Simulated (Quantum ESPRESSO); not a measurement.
# SiO2 (Ima2) in Quantum ESPRESSO: reference runs, part 2 of 2

Quantum ESPRESSO 7.5. Earlier steps stand in the parts before.

### Step 3. Single point, PBE (atoms moved at random, drawn with an rms of 0.05 Å)

Contents of pw.in:

```
&CONTROL
  calculation = 'scf'
  prefix = 'pwscf'
  outdir = './tmp'
  pseudo_dir = './pseudo'
  tprnfor = .true.
  tstress = .true.
  disk_io = 'nowf'
/
&SYSTEM
  ibrav = 0
  nat = 12
  ntyp = 2
  ecutwfc = 55
  ecutrho = 440
  nbnd = 43
  occupations = 'smearing'
  smearing = 'fd'
  degauss = 0.00367493
/
&ELECTRONS
  conv_thr = 2.4d-09
  electron_maxstep = 120
  mixing_beta = 0.5
/
ATOMIC_SPECIES
Si    28.0850 Si.pbe-n-rrkjus_psl.1.0.0.UPF
O     15.9990 O.pbe-n-kjpaw_psl.0.1.UPF
CELL_PARAMETERS angstrom
  -5.1085000000    3.9789500000    2.4782500000
   5.1085000000   -3.9789500000    2.4782500000
   5.1085000000    3.9789500000   -2.4782500000
ATOMIC_POSITIONS crystal
Si     0.1476070000    0.9029940000    0.0485750000
Si     0.8565440000    0.1038150000    0.9619320000
Si     0.1418290000    0.5963770000    0.7395670000
Si     0.8483390000    0.3940460000    0.2456470000
O      0.9100800000    0.9061200000    0.0000400000
O      0.8974100000    0.3963480000    0.4926580000
O      0.0295660000    0.7068820000    0.8228220000
O      0.8789750000    0.2033460000    0.1753000000
O      0.1211370000    0.7334800000    0.2319810000
O      0.5126840000    0.9000070000    0.7686410000
O      0.1305520000    0.3927630000    0.8980650000
O      0.5101140000    0.2436090000    0.1151030000
K_POINTS automatic
6 6 6 0 0 0
```

Potentials or basis: SSSP 1.3 efficiency PBE.

The run is started by

```bash
$ OMP_NUM_THREADS=1 mpirun -n 2 pw.x -nk 2 -in pw.in > pw.out
```

pw.out:

```text
This program is part of the open-source Quantum ESPRESSO suite
     for quantum simulation of materials; please cite
         "P. Giannozzi et al., J. Phys.:Condens. Matter 21 395502 (2009);
         "P. Giannozzi et al., J. Phys.:Condens. Matter 29 465901 (2017);
         "P. Giannozzi et al., J. Chem. Phys. 152 154105 (2020);
     in publications or presentations arising from this work. More details at

     file O.pbe-n-kjpaw_psl.0.1.UPF: wavefunction(s)  2P renormalized

     K-points division:     npool     =       2
     Subspace diagonalization in iterative solution of the eigenvalue problem:
     a serial algorithm will be used

     G-vector sticks info
     --------------------
     sticks:   dense  smooth     PW     G-vecs:    dense   smooth      PW
     Sum        4019    1995    629               211985    74837   13019

     Using Slab Decomposition
[... 181 lines left out ...]
     one-electron contribution =    -263.58608089 Ry
     hartree contribution      =     160.82856466 Ry
     xc contribution           =     -85.74899276 Ry
     ewald contribution        =    -115.77430255 Ry
     one-center paw contrib.   =     -75.99361271 Ry

     convergence has been achieved in  11 iterations

     Forces acting on atoms (cartesian axes, Ry/au):

     atom    1 type  1   force =    -0.06964421   -0.02455395    0.00681162
     atom    2 type  1   force =    -0.06653242    0.03233265   -0.01245959
     atom    3 type  1   force =     0.03495336    0.00977432   -0.01070932
     atom    4 type  1   force =     0.01737426    0.08264027    0.01579953
     atom    5 type  2   force =     0.05321545   -0.04358831   -0.00453166
     atom    6 type  2   force =     0.02086175    0.03137829    0.01402231
     atom    7 type  2   force =    -0.01073615    0.02622916    0.00893488
     atom    8 type  2   force =     0.02417277    0.01471592   -0.01098581
     atom    9 type  2   force =     0.00368789    0.00726180    0.02367154
     atom   10 type  2   force =    -0.00697597   -0.02433480   -0.04819752
     atom   11 type  2   force =    -0.00584691   -0.05725285    0.06389595
     atom   12 type  2   force =     0.00547018   -0.05460251   -0.04625193

     Total force =     0.210354     Total SCF correction =     0.000033

     Computing stress (Cartesian axis) and pressure

          total   stress  (Ry/bohr**3)                   (kbar)     P=       23.76
   0.00005533  -0.00001806  -0.00007405            8.14       -2.66      -10.89
  -0.00001806   0.00021060   0.00009942           -2.66       30.98       14.62
  -0.00007405   0.00009942   0.00021853          -10.89       14.62       32.15

=------------------------------------------------------------------------------=
   JOB DONE.
=------------------------------------------------------------------------------=
```

Run time: 8 min. Hardware: 2 MPI ranks of Arm Neoverse V2, shared host; peak memory 1.6 GiB.

Results:

```yaml
Free_energy: -5173.8971 eV
Pressure: 2.4 GPa
Largest_force: 2.211 eV/Å
Band_gap_on_the_k_mesh: 5.59 eV, indirect (least direct gap 5.88 eV)
```

Forces in eV/Å, atoms in the order of the input:
```
Si  -1.791 -0.631  0.175
Si  -1.711  0.831 -0.320
Si   0.899  0.251 -0.275
Si   0.447  2.125  0.406
O    1.368 -1.121 -0.117
O    0.536  0.807  0.361
O   -0.276  0.674  0.230
O    0.622  0.378 -0.282
O    0.095  0.187  0.609
O   -0.179 -0.626 -1.239
O   -0.150 -1.472  1.643
O    0.141 -1.404 -1.189
```

Stress tensor (GPa, compression positive):
```
 0.81 -0.27 -1.09
-0.27  3.10  1.46
-1.09  1.46  3.21
```

Levels at points of the mesh, in eV from the valence-band top:
```
              k point  band 28  band 29  band 30  band 31  band 32  band 33  band 34  band 35  band 36  band 37
   (0.00, 0.00, 0.00)    -1.07    -0.95    -0.70    -0.52    -0.29     5.59     8.82     8.99     9.08     9.38
  (0.00, 0.00, -0.50)    -1.05    -0.85    -0.76    -0.33    -0.21     6.68     7.24     8.84     9.19     9.23
  (0.00, -0.50, 0.00)    -1.07    -0.95    -0.92    -0.19    -0.13     7.89     8.02     8.70     8.93     9.29
 (0.00, -0.50, -0.50)    -1.03    -0.92    -0.83    -0.46     0.00     7.83     8.47     8.72     8.75     8.93
(-0.50, -0.50, -0.50)    -1.19    -1.00    -0.70    -0.16    -0.07     7.42     7.52     8.12     8.52     9.03
  (-0.50, 0.50, 0.00)    -1.11    -0.87    -0.78    -0.32    -0.17     6.63     7.28     8.84     9.17     9.25
  (-0.50, 0.00, 0.50)    -1.02    -0.97    -0.90    -0.19    -0.17     7.90     7.97     8.79     8.93     9.23
  (-0.50, 0.00, 1.00)    -1.03    -0.93    -0.82    -0.42    -0.04     7.78     8.46     8.66     8.83     8.97
```

A k mesh can miss the band edges.
